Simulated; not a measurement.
# ThNi2B2C (I4/mmm): zero-pressure volume and bulk modulus with BLYP + D3(BJ)

An exercise on one series of results from a longer session: the logs are not shown, and one member is left open.

Program: an electronic-structure code. Level of theory: DFT BLYP + D3(BJ), scalar-relativistic, plane waves, PAW. These are calculated values, not measurements.

13 further runs of the same task are left out: 13 set aside as unsound or not needed.

**Starting point**

It takes space group I4/mmm (No. 139, tetragonal). The conventional cell has a = 3.705 Å, b = 3.705 Å, c = 10.104 Å, α = 90.00°, β = 90.00°, γ = 90.00°. B (site symmetry 4mm) is surrounded by 1 C at 1.51 Å and 4 Ni at 2.11 Å. C (site symmetry 4/mmm) is surrounded by 2 B at 1.51 Å. Ni (site symmetry -4m2) has 4 B at 2.11 Å as nearest neighbours. Th (site symmetry 4/mmm) has 4 C at 2.62 Å as nearest neighbours.

As a file:

```cif
data_structure
_symmetry_space_group_name_H-M 'I4/mmm'
_symmetry_Int_Tables_number 139
_cell_length_a 3.7054
_cell_length_b 3.7054
_cell_length_c 10.1039
_cell_angle_alpha 90.000
_cell_angle_beta 90.000
_cell_angle_gamma 90.000
_cell_volume 138.72
loop_
_atom_site_label
_atom_site_type_symbol
_atom_site_symmetry_multiplicity
_atom_site_Wyckoff_symbol
_atom_site_fract_x
_atom_site_fract_y
_atom_site_fract_z
_atom_site_occupancy
B1 B 4 e 0.00000 0.00000 0.14914 1
C1 C 2 a 0.00000 0.00000 0.00000 1
Ni1 Ni 4 d 0.00000 0.50000 0.25000 1
Th1 Th 2 b 0.50000 0.50000 0.00000 1
```

An earlier run at PBE left this cell at 11.560 Å³/atom and 0.01 GPa (10×10×10 mesh), metallic, no moment left.

Set-up of the first run:

Input file input.yaml:

```yaml
crystal:
  lattice:
    - [-1.8526775611, 1.8526775611, 5.0519258724]
    - [1.8526775611, -1.8526775611, 5.0519258724]
    - [1.8526775611, 1.8526775611, -5.0519258724]
  atoms:
    - { symbol: B, position: [0.1491431175, 0.1491431175, 0.0] }
    - { symbol: B, position: [0.8508568825, 0.8508568825, 0.0] }
    - { symbol: C, position: [0.0, 0.0, 0.0] }
    - { symbol: Ni, position: [0.75, 0.25, 0.5], spin: 0.05 }
    - { symbol: Ni, position: [0.25, 0.75, 0.5], spin: -0.05 }
    - { symbol: Th, position: [0.5, 0.5, 0.0] }
basis:
  ecutwfc: 420
  ecutrho_ratio: 4
kpoints:
  mp_grid: { grid: [10, 10, 10] }
hamiltonian:
  xc: blyp
  dispersion: d3bj
scf:
  occupations: { method: gaussian, width: 0.05 }
output:
  forces: true
  stress: true
  eigenvalues: true
  populations: true
magnetization:
  spin_polarized: true
relax:
  f_tol: 0.02
  max_steps: 40
  cell: { stress_tol: 0.2, fix: [volume] }
checkpoint:
  read: start.run
  write: ck
  compress: false
  write_wavefunctions: false
  write_every: 100000
```

start.run holds the state of a PBE run on this cell.

On the command line:

```
dft run input.yaml --threads 8 --pin off --max-ram 12288MiB --backend cpu --events-out ev --progress --plain --runs-dir out
```

Steps of the session up to this table: At the given cell; Stepping to 11.296 Å³/atom; Stepping to 11.350 Å³/atom; Volume × 0.98 of the new zero; Volume × 1.02 of the new zero; Volume × 1.04 of the new zero; Volume × 1.06 of the new zero.

One of the session's tables, all rows but one given; the rest of the session is left out.

It belongs to the step «Energy and pressure against volume». 

```
volume (Å³/atom)  energy (meV/atom)  pressure (GPa)
          11.123               2.78            4.06
          11.350               0.00            0.00
          11.577               2.64           -3.66
          11.804                  ?               ?
          12.031              22.23           -9.91
```

**Question.** Estimate the row for volume (Å³/atom) = 11.804.

Worked estimate for «energy (meV/atom)». A straight line through the neighbours (11.577, 2.64) and (12.031, 22.23) gives 2.64 + (22.23 − 2.64) × (11.804 − 11.577) / (12.031 − 11.577) = 12.44; a parabola fitted to 3 rows on both sides gives 10.05.

The run gave: energy (meV/atom): 10.21; pressure (GPa): -6.97. In «energy (meV/atom)» the line misses by +2.23 and the parabola by -0.16.

Caveats from the session: Warnings in the runs' records: seeded moment not kept.

Time and hardware: 8 of the runs behind this (inputs of 6 atoms) needed 36 to 43 s of wall time each (median 40 s), on 8 threads of Arm Neoverse V1. Among them: PBE fixed-volume relaxation, 41 s. The hosts were shared, and the program was a development build.
